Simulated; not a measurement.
Bicrystals of relaxed bulk Ir (Fm-3m, 14.50 Å³/atom, gap on the mesh 0.00 eV): one grain is mirrored in the boundary plane and shifted (fractions of the plane's cell), where said the two species change places in it, close atoms are joined, tilt boundaries are opened by 0.15 Å, then atoms and the cell's height are relaxed. Energies are the mean of the cell's two boundaries over the bulk on a matched mesh; other shifts may lie lower.

The calculation used DFT PBE, scalar-relativistic, plane waves, PAW.

Cutoff 420 eV, Gaussian smearing of 0.10 eV, energies at zero smearing, symmetry of each start kept, no spin polarisation.

```tsv
start	atoms	k mesh	boundary energy (mJ/m²)	excess width (Å)	gap on the mesh (eV)
Σ5 (310), mirror between planes, shift [0.5, 0]	20	10×6×3	2415	0.55	0
Σ5 (310), mirror between planes, shift [0, 0]	18	10×6×3	2416	0.48	0
```

Spin-orbit coupling is left out, which matters for the bands of heavy elements.

Small energy differences in metals hang on the k mesh (about 10 mJ/m² or 1 to 2 meV/atom on the mesh of the relaxation).

Cost: 2 runs of about 86 core-minutes in all, on AMD EPYC 7R43 (Zen 3) (shared hosts).